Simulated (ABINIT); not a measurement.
Crystal: Mo2N.

```xyz
3
Lattice="1.4408 0.8318 5.0021 -1.4408 0.8318 5.0021 0.0000 -1.6637 5.0021" Properties=species:S:1:pos:R:3 pbc="T T T"
Mo    0.0000    0.0000   11.3614
Mo    0.0000    0.0000    3.6449
N     0.0000    0.0000    0.0000
```

The cell comes from a database or a generator and needn't be the stable form of this composition.

```yaml
Program: ABINIT 10.8.3 (patched build)
Task: relaxation of cell and atoms
Functional: LDA
Potentials_or_basis: JTH PAW LDA v2.0
Cutoff: 707 eV
k_mesh: 8 × 8 × 8
Occupations: fermi-dirac, width 0.05 eV
Spin: no spin polarisation
```

At the start: pressure -12.2 GPa; volume 11.99 Å³/atom.

Q: Where does the relaxation end?

A: Over 9 steps the energy falls by 18.8 meV/atom and the volume is 11.56 Å³/atom (-3.6 %); space group R-3m (No. 166, to 0.05 Å).

Step by step:
```tsv
step	energy change (eV)	largest force (eV/Å)	pressure (GPa)	volume (Å³)
1	0.0000	0.3609	-12.24	35.97
2	0.0026	1.3977	3.22	34.64
3	-0.0349	0.1033	-7.62	35.47
4	-0.0421	0.0755	-6.12	35.30
5	-0.0558	0.0251	0.37	34.64
6	-0.0561	0.0416	0.19	34.66
7	-0.0563	0.0462	0.09	34.68
8	-0.0564	0.0004	-0.03	34.68
9	-0.0564	0.0002	0.00	34.68
```

Final structure:
```
CELL_PARAMETERS angstrom
1.42876 0.82490 4.90442
-1.42876 0.82490 4.90442
0.00000 -1.64979 4.90442
ATOMIC_POSITIONS crystal
Mo 0.75673 0.75673 0.75673
Mo 0.24327 0.24327 0.24327
N 0.00000 0.00000 0.00000
```

Cost: the LDA cell relaxation behind this (3 atoms in its input) took 21 min (wall time) on one thread of Arm Neoverse V2. Launch command: `abinit run.abi > log 2>&1`. The host was shared with other jobs, which can slow a run.
